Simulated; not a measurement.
# Sensitivity of the gradients in ZrO2 with Cr replacing Zr to the input

This input was run with an electronic-structure code:

```yaml
crystal:
  lattice:
    - [0.0, 5.07, 5.07]
    - [5.07, 0.0, 5.07]
    - [5.07, 5.07, 0.0]
  atoms:
    - { symbol: Cr, position: [0.0, 0.0, 0.0007680612], spin: 3.0 }
    - { symbol: Zr, position: [0.0, 0.0, 0.5007787147] }
    - { symbol: Zr, position: [8.4508e-06, 0.4999968759, 0.0006657515] }
    - { symbol: Zr, position: [-8.4508e-06, 0.5000031241, 0.5006710782] }
    - { symbol: Zr, position: [0.4999968759, 8.4508e-06, 0.0006657515] }
    - { symbol: Zr, position: [0.5000031241, -8.4508e-06, 0.5006710782] }
    - { symbol: Zr, position: [0.5, 0.5, 0.0007435877] }
    - { symbol: Zr, position: [0.5, 0.5, 0.5007047503] }
    - { symbol: O, position: [0.1221382387, 0.1221382387, 0.1167426411] }
    - { symbol: O, position: [0.1221333017, 0.1221333017, 0.6402579093] }
    - { symbol: O, position: [0.1332266854, 0.6102946997, 0.1289308816] }
    - { symbol: O, position: [0.1207991887, 0.6311202143, 0.6247363107] }
    - { symbol: O, position: [0.6102946997, 0.1332266854, 0.1289308816] }
    - { symbol: O, position: [0.6311202143, 0.1207991887, 0.6247363107] }
    - { symbol: O, position: [0.6251321572, 0.6251321572, 0.1327732202] }
    - { symbol: O, position: [0.6251310419, 0.6251310419, 0.6184500582] }
    - { symbol: O, position: [0.3748678428, 0.3748678428, 0.3830375345] }
    - { symbol: O, position: [0.3748689581, 0.3748689581, 0.8687121421] }
    - { symbol: O, position: [0.3688797857, 0.8792008113, 0.3766557137] }
    - { symbol: O, position: [0.3897053003, 0.8667733146, 0.8724522667] }
    - { symbol: O, position: [0.8792008113, 0.3688797857, 0.3766557137] }
    - { symbol: O, position: [0.8667733146, 0.3897053003, 0.8724522667] }
    - { symbol: O, position: [0.8778617613, 0.8778617613, 0.3610191184] }
    - { symbol: O, position: [0.8778666983, 0.8778666983, 0.8845245126] }
magnetization:
  spin_polarized: true
total_charge: -1
kpoints:
  mp_grid: { grid: [3, 3, 3], shift: [0.5, 0.5, 0.5] }
scf:
  occupations: { method: fermi_dirac, width: 0.01 }
hamiltonian:
  xc: pbe
  pseudopotentials: { kind: paw }
  hubbard: { sites: [{ species: Cr, l: d, u_eff: 8.0 }], double_counting: fll }
output:
  forces: true
  stress: true
  populations: true
  efg:
    quadrupole_moments_barn: { Cr: -0.15, Zr: -0.176, O: -0.02558 }
    contact_densities: true
  write_density: true
  write_potential: true
  elf: true
  volumetric_format: npy
```

It converged. Of its output the block on the nuclei alone is shown, without the SCF iterations, energies, forces and stress (one atom of each set):

```
--- PAW observables at the nuclei: V_zz in 10²¹ V/m², potentials from the cell's mean, atoms counted from 1 ---
  atom   1  Cr V_zz =    -6.839468   η = 0.3734   by run symmetry: allowed   C_q = +24.8066 MHz
            electrostatic potential = -2860.113096 V   contact ρ = 76319.154557 e/Å³   contact ρ_s (e/Å³): all electrons -2.768768, valence +3.331628
  atom   2  Zr V_zz =    -4.504485   η = 0.2247   by run symmetry: allowed   C_q = +19.1696 MHz
            electrostatic potential = -5926.112289 V   contact ρ = 490527.000390 e/Å³   contact ρ_s (e/Å³): all electrons +0.143736, valence +0.147889
  atom   3  Zr V_zz =    -3.334205   η = 0.2262   by run symmetry: allowed   C_q = +14.1892 MHz
            electrostatic potential = -5926.215625 V   contact ρ = 490526.880053 e/Å³   contact ρ_s (e/Å³): all electrons +0.080909, valence +0.086874
  atom   7  Zr V_zz =    +7.861981   η = 0.5513   by run symmetry: allowed   C_q = -33.4579 MHz
            electrostatic potential = -5926.355651 V   contact ρ = 490526.866260 e/Å³   contact ρ_s (e/Å³): all electrons +0.054939, valence +0.055022
  atom   8  Zr V_zz =    +4.673640   η = 0.7874   by run symmetry: allowed   C_q = -19.8894 MHz
            electrostatic potential = -5926.127354 V   contact ρ = 490526.938447 e/Å³   contact ρ_s (e/Å³): all electrons -0.010877, valence -0.011019
  atom   9  O  V_zz =    +2.911380   η = 0.0307   by run symmetry: allowed   C_q = -1.8008 MHz
            electrostatic potential = -628.873527 V   contact ρ = 2157.021306 e/Å³   contact ρ_s (e/Å³): all electrons -0.199794, valence -0.290953
  atom  11  O  V_zz =    +0.486587   η = 0.8528   by run symmetry: allowed   C_q = -0.3010 MHz
            electrostatic potential = -629.183132 V   contact ρ = 2157.042592 e/Å³   contact ρ_s (e/Å³): all electrons +0.128320, valence +0.104519
  atom  12  O  V_zz =    -0.531678   η = 0.9389   by run symmetry: allowed   C_q = +0.3289 MHz
            electrostatic potential = -628.654590 V   contact ρ = 2156.595426 e/Å³   contact ρ_s (e/Å³): all electrons -0.012039, valence -0.018348
  atom  15  O  V_zz =    -0.356331   η = 0.9540   by run symmetry: allowed   C_q = +0.2204 MHz
            electrostatic potential = -628.724109 V   contact ρ = 2156.605280 e/Å³   contact ρ_s (e/Å³): all electrons -0.005078, valence -0.010006
  atom  24  O  V_zz =    +2.894967   η = 0.0310   by run symmetry: allowed   C_q = -1.7906 MHz
            electrostatic potential = -628.873437 V   contact ρ = 2157.021320 e/Å³   contact ρ_s (e/Å³): all electrons -0.198684, valence -0.289476
```

**Question.** Can these gradients be trusted, and how do they compare with a run on standard settings?

**Answer.** As results of these settings, within the limits told below. Against the standard input the change is `kpoints.mp_grid.shift`: not typed → [0.5, 0.5, 0.5]; `hamiltonian.hubbard`: not typed → {sites: [{species: Cr, l: d, u_eff: 8.0}], double_counting: fll}. A site carries the number of its first atom; V_zz in 10²¹ V/m².

```tsv
site	V_zz standard	η standard	V_zz here	η here
Cr	-6.06	0.48	-6.84	0.37
Zr2	-4.64	0.26	-4.50	0.22
Zr3	-3.24	0.24	-3.33	0.23
Zr7	7.71	0.57	7.86	0.55
Zr8	4.69	0.77	4.67	0.79
O9	3.13	0.02	2.91	0.03
O24	3.11	0.02	2.89	0.03
O11	1.11	0.30	0.49	0.85
O12	-0.53	0.97	-0.53	0.94
O15	0.34	0.96	-0.36	0.95
```

The largest change of V_zz along a kept axis is on Cr, from -6.06 to -6.84. In per cent, |V_zz| changes by +13 on Cr, -3 to +3 on Zr, -56 to +1 on O (all sites that start above 0.5). Where |V_zz| stays above 0.1 and the axes keep their order, η moves most on O11, from 0.30 to 0.85. On O15 the largest principal value lies along another axis in the second run, so the two V_zz can't be compared directly. At these positions, which the reference run relaxed to, the changed run has forces up to 0.3 eV/Å, so its atoms aren't at their own equilibrium. The absolute magnetisation of the cell goes from 3.3 to 3.8 μB. New warnings: symmetry narrowed by mesh.

On the reference run: The defect repeats with the cell of 24 atoms, so it feels its images: sites between two images don't show the values beside a lone defect, and zeros or small values of η there can come from the images' arrangement. The centre was started off its lattice site, so that it could distort. This high-symmetry form of ZrO2 is unstable when cold, to shifts of the oxygen columns, towards the tetragonal form. The symmetry of the cell holds that distortion back, wholly or in part, and it would change the field gradients, the more the larger the distortion. A uniform background compensates the cell's charge. Without spin–orbit coupling (the program notes it for Zr) the gradients can shift by some per cent, and by up to a factor of two, as the program warns. With a gap of 0.2 eV on this mesh, small gradients can still move by 0.1 × 10²¹ V/m² or more as the k-mesh gets denser.

Time and hardware: of two timed runs behind this (inputs of 24 atoms), the shorter needed 2 min of wall time and the longer 2.3 min, on 4 threads of Arm Neoverse V2. Launch command: `dft run input.yaml --threads 4 --pin off --max-ram 8192MiB --backend cpu --events-out ev --progress --plain --runs-dir out`. The hosts were shared, and the program was a development build.
